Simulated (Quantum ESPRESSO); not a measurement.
**CdI2 under changes of volume**

One of the cells (35.663 Å³/atom); the others are scaled copies at fixed shape and fractional positions:

```
I Cd
1.0
     4.24400    0.00000    0.00000
    -2.12200    3.67541    0.00000
     0.00000    0.00000    6.85900
I Cd
2 1
Cartesian
  2.1220 1.2251 5.1497
  0.0000 2.4503 1.7093
  0.0000 0.0000 0.0000
```

* Program: Quantum ESPRESSO 7.5
* Functional: PBEsol
* Potentials or basis: GBRV 1.5 PBEsol
* Cutoff: 612 eV
* Density cutoff: 4898 eV
* k mesh: 7 × 7 × 4
* Occupations: fermi-dirac, width 0.05 eV
* Spin: no spin polarisation

```csv
volume (Å³/atom),energy over the lowest point (meV/atom),pressure (GPa),gap on the mesh (eV)
33.523,?,?,?
34.237,4.03,1.2,2.35
34.950,0.32,0.4,2.34
35.663,0.00,-0.3,2.33
36.377,2.67,-0.9,2.29
37.090,7.99,-1.5,2.23
37.803,15.66,-2.0,2.18
```

Q: What does the run at 33.523 Å³/atom give?

A: Energy over the lowest point 11.56 meV/atom; pressure 2.1 GPa; gap on the mesh 2.36 eV.

Worked out: A Birch-Murnaghan fit of order 3 (a polynomial in V^(-2/3)) to the other rows has its minimum at 35.38 Å³/atom with B0 = V·E''(V) = 35 GPa and B' = 5.0 at fixed shape and positions, which overstates the stiffness. It gives 11.57 meV/atom at 33.523 Å³/atom, against the run's 11.56, and -dE/dV = 2.2 GPa, against 2.1. A parabola through the other rows of the gap, of slope 0.951 eV per unit of ln V there, extrapolates to 2.34 eV, against the run's 2.36.

Energies are extrapolated to zero smearing.

Caveats: spin-orbit coupling is left out, which moves the levels of the heavy elements; an odd mesh through Γ misses points on the zone boundary, where band edges often lie; this functional lacks dispersion, which binds the layers, so the pressure and a relaxed spacing across them are unreliable.

Cost: 7 timed runs behind this (PBEsol single point; inputs of 3 atoms) took 18 to 20 s of wall time each (median 19 s), on 2 MPI ranks of Intel Xeon 6975P-C (Granite Rapids). Launch command: `OMP_NUM_THREADS=1 mpirun -n 2 pw.x -nk 2 -in pw.in > pw.out`. The hosts were shared with other jobs.
